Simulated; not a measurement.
Input and command of a calculation (plane waves; scalar-relativistic PAW potentials unless the input names others):

```yaml
crystal:
  lattice:
    - [4.8971696966, 0.0, 0.0]
    - [-2.4485848483, 4.2410733639, 0.0]
    - [0.0, 0.0, 7.3208891302]
  atoms:
    - { symbol: Ag, position: [0.3333333333, 0.6666666667, -0.0084578572], spin: 2.0 }
    - { symbol: Ag, position: [0.6666666667, 0.3333333333, 0.4915421428] }
    - { symbol: I, position: [0.3333333333, 0.6666666667, 0.3883578572] }
    - { symbol: I, position: [0.6666666667, 0.3333333333, 0.8883578572] }
basis:
  ecutwfc: 420
kpoints:
  mp_grid: { grid: [6, 6, 4] }
hamiltonian:
  xc: pbe
scf:
  occupations: { method: gaussian, width: 0.02 }
  max_iter: 75
output:
  forces: true
  eigenvalues: true
  stress: true
```

```bash
dft run input.yaml --threads 1 --pin off --max-ram 2560MiB --backend cpu --events-out ev --progress --plain --runs-dir out
```

Q: What is wrong with this input?

A: The program refuses it, because of a moment without spin polarisation (crystal.atoms[0].spin: not typed → 2.0). Without that key it is accepted.

Abridged log:
```
Error: inconsistent input (magnetization.spin_polarized): false but per-atom `spin:`, `per_species`, `initial_magnetization`, `magnetic_field`, or `spin_locking` is set
```